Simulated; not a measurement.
# Al2ZnS4: the cost of one run

The runs shown are made with an electronic-structure code. PAW datasets, plane waves. The values are computed, spin-unpolarised, and not measurements.

## (1) The system as given

The cell was relaxed beforehand with r2SCAN.

It is cubic, Fd-3m (No. 227); conventional cell a = 10.016 Å, 17.94 Å³ an atom. Around Al lie 6 S at 2.41 Å; around Zn lie 4 S at 2.33 Å; around S lie 1 Zn at 2.33 Å and 3 Al at 2.41 Å.

Coordinates:

Space group Fd-3m:1 (No. 227). a = 10.016 Å, b = 10.016 Å, c = 10.016 Å, α = 90.00°, β = 90.00°, γ = 90.00°
```
atom  site  symmetry       x       y       z
  Al   16d      .-3m  0.3750  0.8750  0.1250
  Zn    8a      -43m  0.2500  0.2500  0.2500
   S   32e       .3m  0.3843  0.1157  0.1157
```

## (2) PBE bands along the symmetry lines

File input.yaml:

```yaml
crystal:
  lattice:
    - [0.0, 5.0079493134, 5.0079493134]
    - [5.0079493134, 0.0, 5.0079493134]
    - [5.0079493134, 5.0079493134, 0.0]
  atoms:
    - { symbol: Al, position: [0.125, 0.125, 0.625] }
    - { symbol: Al, position: [0.125, 0.625, 0.125] }
    - { symbol: Al, position: [0.125, 0.125, 0.125] }
    - { symbol: Al, position: [0.625, 0.125, 0.125] }
    - { symbol: Zn, position: [0.75, 0.75, 0.75] }
    - { symbol: Zn, position: [0.5, 0.5, 0.5] }
    - { symbol: S, position: [0.3470519784, 0.8843160072, 0.8843160072] }
    - { symbol: S, position: [0.3656839928, 0.3656839928, 0.3656839928] }
    - { symbol: S, position: [0.8843160072, 0.8843160072, 0.8843160072] }
    - { symbol: S, position: [0.9029480216, 0.3656839928, 0.3656839928] }
    - { symbol: S, position: [0.3656839928, 0.9029480216, 0.3656839928] }
    - { symbol: S, position: [0.3656839928, 0.3656839928, 0.9029480216] }
    - { symbol: S, position: [0.8843160072, 0.3470519784, 0.8843160072] }
    - { symbol: S, position: [0.8843160072, 0.8843160072, 0.3470519784] }
kpoints:
  mp_grid: { grid: [4, 4, 4] }
  band_path:
    path:
      - [[0.0, 0.0, 0.0], [0.5, 3.497507715658e-35, 0.5], [0.625, 0.25, 0.625]]
      - [[0.375, 0.375, 0.75], [0.0, 0.0, 0.0], [0.5, 0.5, 0.5], [0.5, 0.25, 0.75], [0.5, 3.497507715658e-35, 0.5]]
    npoints: 10
hamiltonian:
  xc: pbe
scf:
  occupations: { method: fermi_dirac, width: 0.02 }
  n_extra_bands: 7
output:
  forces: true
  stress: true
  eigenvalues: true
```

**Question.** How long does this run take on 1 × NVIDIA H100 80GB HBM3 with 2 threads of AMD EPYC 7R13 (Zen 3), shared host, and how much memory does it need?

About 9.2 s, with a peak of 1.1 GiB on the host.
